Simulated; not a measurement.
## TaN (Fm-3m) under several functionals

Plane-wave DFT with scalar-relativistic PAW potentials. The same structure was relaxed (cell and atoms, symmetry kept) in separate runs at each level. No spin polarisation.

| level | cutoff (eV) | k mesh | V (Å³/atom) | a (Å) | B0 (GPa) |
| --- | --- | --- | --- | --- | --- |
| LDA | 420 | 16×16×16 | 10.280 | 4.349 | – |
| PBE+D3(BJ) | 420 | 16×16×16 | 10.540 | 4.385 | – |
| r2SCAN | 500 | 16×16×16 | 10.623 | 4.397 | 351 |
| PBE | 420 | 16×16×16 | 10.774 | 4.417 | 329 |

Task: Where does PBEsol (420 eV, k mesh 16×16×16) fall?

Result: V (Å³/atom) 10.472, a (Å) 4.376, B0 (GPa) 357. Its volume is between those of LDA and PBE+D3(BJ). The usual order of volumes, LDA < PBEsol < PBE, holds here (10.280, 10.472, 10.774 Å³/atom). As a rule LDA overbinds; PBEsol, built on the gradient expansion of slowly varying densities, lies between LDA and PBE; PBE's stronger gradient term for exchange weakens bonds. Adding D3 to PBE changes the volume by -2.2 %; the term is attractive, so it pulls cells in. In metals the pairwise form ignores screening by the conduction electrons and often pulls in too far. r2SCAN lies 1.4 % under PBE in volume. B0 goes from 356.6 to 329.4 GPa as the volume grows by 2.9 %; on one curve with B' = 4.4 the volume alone, B ∝ V^(−B'), would give 314.5 GPa, and the rest of the difference is the functional's own stiffness.

Spin–orbit coupling is left out, which can shift energies with elements as heavy as these.

This rock-salt form isn't the usual stable structure of the compound.

Run times: 26 of the runs behind this (inputs of 2 atoms) needed 2.4 to 24 s of wall time each (median 5 s), on 1 to 4 threads of various Arm Neoverse and Intel Xeon processors. Among them: PBEsol single point (7 runs), 2.4 to 4.7 s each on one thread; PBE cell relaxation, 5.5 s on 2 threads; r2SCAN single point (7 runs), 7.4 to 23 s each on one thread; r2SCAN cell relaxation, 24 s on one thread. Each time covers all that its run computed. The hosts were shared with other jobs. The program was a development build.
